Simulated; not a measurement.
# B6P: ¹¹B NMR of the central transition

Cell: a Materials Project structure (computed, not necessarily an observed phase), taken as it stands.

Space group R-3m:H (No. 166); a = 5.9794, c = 11.8277 Å, γ = 120.00°.

```
site  Wyckoff  site symmetry       x       y       z
  B1      18h             .m  0.8222  0.1778  0.3618
  B7      18h             .m  0.8954  0.1046  0.1174
   P       6c             3m  0.0000  0.0000  0.4053
```

One atom of each set is listed; the run and its k-mesh use a cell of 14 atoms with edges of 5.24, 5.24, 5.24 Å.

Level of theory: DFT, r2SCAN, plane waves and PAW (field gradients read without the response of the frozen cores, which leaves them typically 4 to 6 % off), scalar-relativistic, 500 eV cutoff, Γ-centred 7×7×7 k-points, Fermi–Dirac smearing 0.05 eV.

¹¹B has I = 3/2 and Q = 40.59 mb (Pyykkö 2018); at 23.5 T its Larmor frequency is ν₀ = 321.1 MHz. Only the quadrupole interaction is simulated: positions count from each site's isotropic chemical shift, and J coupling is left out, as are shift anisotropy and dipolar coupling, which fast spinning averages.

Question: Give C_Q, η, the quadrupolar product P_Q = |C_Q|(1 + η²/3)^½, the second-order isotropic shift and the breadth of the pattern (fast magic-angle spinning) for each B site.

Answer: 

```tsv
site	first shell	C_Q (MHz)	η	P_Q (MHz)	δ_QIS (ppm)	breadth (kHz)
B1	5 B at 1.75–1.80 Å, 1 P at 1.91 Å	0.119	0.21	0.120	-0.00348	0.00253
B7	6 B at 1.74–1.88 Å	-1.41	0.20	1.42	-0.492	0.356
```

δ_QIS = −(ν_Q²/30ν₀²)[I(I+1) − 3/4](1 + η²/3) × 10⁶ ppm with ν_Q = 3|C_Q|/[2I(2I−1)]; it falls as 1/B₀² in ppm, and the breadth as 1/B₀ in kHz.

Run time: the run behind this (14 atoms in its input) took 8 s of wall time on one thread of AMD EPYC 9R45 (Zen 5), with a peak memory of 0.75 GiB. Launch command: `dft run input.yaml --threads 1 --pin off --max-ram 3072MiB --backend cpu --events-out ev --progress --plain --runs-dir out`. The host was shared, and the program was a development build.
